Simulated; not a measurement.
Crystal: MgTl.

```
Tl Mg
1.0
     3.62800    0.00000    0.00000
     0.00000    3.62800    0.00000
     0.00000    0.00000    3.62800
Tl Mg
1 1
Cartesian
  1.8140 1.8140 1.8140
  0.0000 0.0000 0.0000
```

| Property | Result |
| --- | --- |
| Program | unnamed code |
| Task | relaxation of cell and atoms |
| Functional | BLYP |
| Potentials or basis | built-in PAW |
| Cutoff | 420 eV (not typed: the program's choice for these potentials) |
| k mesh | 7 × 7 × 7 |
| Occupations | fermi-dirac, width 0.05 eV |
| Spin | no spin polarisation |

At the start: volume 23.88 Å³/atom.

Problem. How do energy, volume and symmetry change on relaxing?

Solution. It ends after 5 steps and the volume is 27.21 Å³/atom (+14.0 %); space group Pm-3m (No. 221, to 0.05 Å).

The path:
```
step  energy change (eV)  largest force (eV/Å)  volume (Å³)
   1              0.0000                0.0000        47.75
   2             -0.0505                0.0000        51.67
   3             -0.0574                0.0000        53.39
   4             -0.0584                0.0000        54.42
   5             -0.0593                0.0000        54.42
```

Final structure:
```xyz
2
Lattice="3.7896 0.0000 0.0000 0.0000 3.7896 0.0000 0.0000 0.0000 3.7896" Properties=species:S:1:pos:R:3 pbc="T T T"
Tl    1.8948    1.8948    1.8948
Mg    0.0000    0.0000    0.0000
```

Caveat: the plane-wave basis is chosen anew once the cell has moved, so the energies of steps on either side of that aren't comparable; the PAW data sets come from PBE, with cores solved anew for the run's functional, which leaves a small shift of forces and pressure.

Run time: the BLYP cell relaxation behind this (2 atoms in its input) took 4.4 s of wall time on 2 threads of Arm Neoverse V1, with a peak memory of 0.3 GiB. Launch command: `dft run input.yaml --threads 2 --pin off --max-ram 5632MiB --backend cpu --events-out ev --progress --plain --runs-dir out`. The host was shared, and the program was a development build.
